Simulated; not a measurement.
V-51 fingerprints of the forms of V₂O₅

All values are calculated (DFT, PBE, plane waves and PAW, scalar-relativistic, 420 eV cutoff), not measured. Q(V-51) = -52.00 mb, I = 7/2. The cells come from the COD and the Materials Project (computed, not necessarily observed phases), with the atoms as given or relaxed (PBE, cell held). Calculated pressures reach 2 GPa in size and forces 0.5 eV/Å in them. Spin–orbit coupling is left out.

Problem. Rank the structures by their largest V-51 |C_Q|, smallest first.
A. Pmmn, 14 atoms in the cell run; V site: 5 O at 1.58–2.04 Å
B. Pnma, 28 atoms in the cell run; V sites: (1) 5 O at 1.60–1.93 Å. (2) 4 O at 1.70–1.72 Å.

Solution. A (1.00 MHz), B (2.72 MHz).

Timing: of two timed runs behind this, the shorter needed 53 s of wall time and the longer 64 s, on one thread of Arm Neoverse V1 or Intel Xeon Platinum 8488C (Sapphire Rapids). Shared hosts; development build.
